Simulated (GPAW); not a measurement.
Runs of GPAW 26.7.0 on MnSe. The structure is cubic, space group F-43m (No. 216). Conventional cell: a = 5.820 Å, b = 5.820 Å, c = 5.820 Å, α = 90.00°, β = 90.00°, γ = 90.00°. Around Mn (site symmetry -43m) lie 4 Se at 2.52 Å. Around Se (site symmetry -43m) lie 4 Mn at 2.52 Å. 

```csv
level,spin,U,fixed moment (μB),gap on the mesh (eV),pressure (GPa),moment (μB)
r2SCAN,"collinear, ferromagnetic start",-,4.0,-,(c),4.00
PBE,"collinear, zero start",-,0.0,-,-15.3,0.00
r2SCAN,"collinear, ferromagnetic start",-,-,0.44,3.5,(b)
PBE,"collinear, ferromagnetic start",-,-,none,(a),4.85
r2SCAN+U,"collinear, zero start",Mn d U = 4 eV,-,none,-10.0,0.00
```

Alike in all rows: task single point; potentials or basis GPAW PAW data sets (gpaw-data 1.2.1), pw; cell as given; k mesh 6 × 6 × 6; cutoff (eV) 600; smearing gaussian 0.05 eV.

Fill in the values left out.

(a) 2.4; (b) 5.00; (c) -3.9.

Caveats: the PAW data sets were made with another functional, which shifts forces and pressure a little (some runs); a cell with one magnetic atom can't hold antiferromagnetic order, which such compounds often take (some runs); the total moment is fixed, so each spin has its own Fermi level (some runs); the run has no moments, though such compounds are often magnetic (some runs); a magnetic state may lie lower (some runs); semilocal functionals often make such compounds metallic where correlation or magnetic order opens a gap, which also shifts bond lengths (some runs).

A k mesh can miss the band edges, and the runs leave out spin-orbit coupling on Se.

A gap of «none» marks a metal or a gap under the smearing width.

Wall time of the runs with 2 atoms in the input: PBE single point (2 runs), 32 to 45 s each; r2SCAN+U single point, 2.4 min; r2SCAN single point (2 runs), 2.4 to 2.7 min each. They ran on one thread of Intel Xeon Platinum 8259CL (Skylake/Cascade Lake). Each time covers all that its run computed. The hosts were shared with other jobs, which can slow a run.
